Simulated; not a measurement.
**YSe across functionals**

```
Y Se
1.0
     0.00000    2.87500    2.87500
     2.87500    0.00000    2.87500
     2.87500    2.87500    0.00000
Y Se
1 1
Direct
  0.00000 0.00000 0.00000
  0.50000 0.50000 0.50000
```

Atoms are numbered in the order listed.

The conventional cell has a = 5.750 Å, b = 5.750 Å, c = 5.750 Å, α = 90.00°, β = 90.00°, γ = 90.00°. Around Y (atom 1) lie 6 Se at 2.88 Å. Around Se (atom 2) lie 6 Y at 2.88 Å.

The cell is COD entry 1527462, as deposited and not checked against the literature; nothing was relaxed.

Spin polarisation is left out, and whether a magnetic state lies lower isn't shown here.

One fixed cell is solved with several functionals by all-electron LAPW, scalar-relativistically. A positive pressure means that the functional wants a larger cell.

Sampling and basis: a Γ-centred 7×7×7 k mesh, Fermi–Dirac smearing of 0.03 eV, basis error target 0.25 meV/atom, no spin polarisation.

Question: Order the settings by the pressure that they give at this fixed cell, lowest first.
A. LDA
B. PBEsol
C. r²SCAN
D. PBE

Answer: A (-4.63 GPa), B (-2.50 GPa), C (0.46 GPa), D (0.89 GPa).

```tsv
setting	P (GPa)	lowest level at Γ above −25 eV, from the valence-band top or, without a gap, the Fermi level (eV)
PBE	0.89	-23.77
LDA	-4.63	-23.64
PBEsol	-2.50	-23.66
r²SCAN	0.46	-24.89
```

Time and hardware: 4 timed runs behind this (inputs of 2 atoms) took 11 to 24 s of wall time each, on one thread of Arm Neoverse V1 (where recorded). Launch command of the longest: `dft run input.yaml --threads 1 --pin off --max-ram 2048MiB --backend cpu --events-out ev --progress --plain --runs-dir out`. Some hosts were shared, and the program was a development build.
